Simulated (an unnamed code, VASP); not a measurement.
GaP in VASP and in the unnamed code

Contents of INCAR:

```
SYSTEM = GaP
PREC = Accurate ; ENCUT = 520
EDIFF = 1E-6 ; ISMEAR = 0
SIGMA = 0.05 ; LREAL = .FALSE.
LASPH = .TRUE. ; NELM = 100
ALGO = Normal ; ISIF = 2
LWAVE = .FALSE. ; LCHARG = .FALSE.
GGA = PE ; NBANDS = 26
```

Contents of KPOINTS:

```
Automatic mesh
0
G
  9 9 4
  0 0 0
```

The input POSCAR:

```
GaP
1.0
    3.8811120725      0.0000000000      0.0000000000
   -1.9405560363      3.3611416497      0.0000000000
    0.0000000000      0.0000000000      5.4346281203
Ga P
2 2
Direct
    0.6666666667      0.3333333333      0.4999502976
    0.3333333333      0.6666666667      0.9999502976
    0.6666666667      0.3333333333      0.8740497024
    0.3333333333      0.6666666667      0.3740497024
```

Input for the unnamed code:

```yaml
crystal:
  lattice:
    - [3.8811120725, 0.0, 0.0]
    - [-1.9405560363, 3.3611416497, 0.0]
    - [0.0, 0.0, 5.4346281203]
  atoms:
    - { symbol: Ga, position: [0.6666666667, 0.3333333333, 0.4999502976] }
    - { symbol: Ga, position: [0.3333333333, 0.6666666667, 0.9999502976] }
    - { symbol: P, position: [0.6666666667, 0.3333333333, 0.8740497024] }
    - { symbol: P, position: [0.3333333333, 0.6666666667, 0.3740497024] }
basis:
  ecutwfc: 420
kpoints:
  mp_grid: { grid: [9, 9, 4] }
hamiltonian:
  xc: pbe
scf:
  occupations: { method: gaussian, width: 0.05 }
output:
  forces: true
  stress: true
  eigenvalues: true
```

Change from the starting cell: strain -0.1500 x Voigt [0, 0, 1, 0, 0, 0], atoms carried along.

Alike in both runs: task single point; functional PBE; k mesh 9 × 9 × 4; occupations gaussian, width 0.05 eV; no spin polarisation.

```csv
,VASP,unnamed code
version,VASP 6.6.1,unnamed code
potentials or method,"VASP PAW PBE potentials, release 64 (Ga_d, P)","scalar-relativistic, plane waves, PAW"
plane-wave cutoff (eV),520,420
valence electrons in the cell,36,36
```

```csv
,VASP,unnamed code,unnamed code less VASP
gap on the k mesh at the Fermi level (eV),none,0.03,-
pressure (GPa),23.8,24.0,+0.20
largest component of the traceless stress (GPa),38.97,39.33,+0.364
rms of the force components (eV/Å),2.214,2.249,+0.0351
```

Atom by atom the forces differ by 0.035 eV/Å (rms over components). A gap of «none» marks a metal or a gap that the smearing closes.

Caveats: so large a pressure means that the cell lies far from this level's equilibrium, or that cutoff or potentials fall short (VASP); forces of over 1 eV/Å show positions far from the minimum, so gaps and moduli don't describe the material at rest.
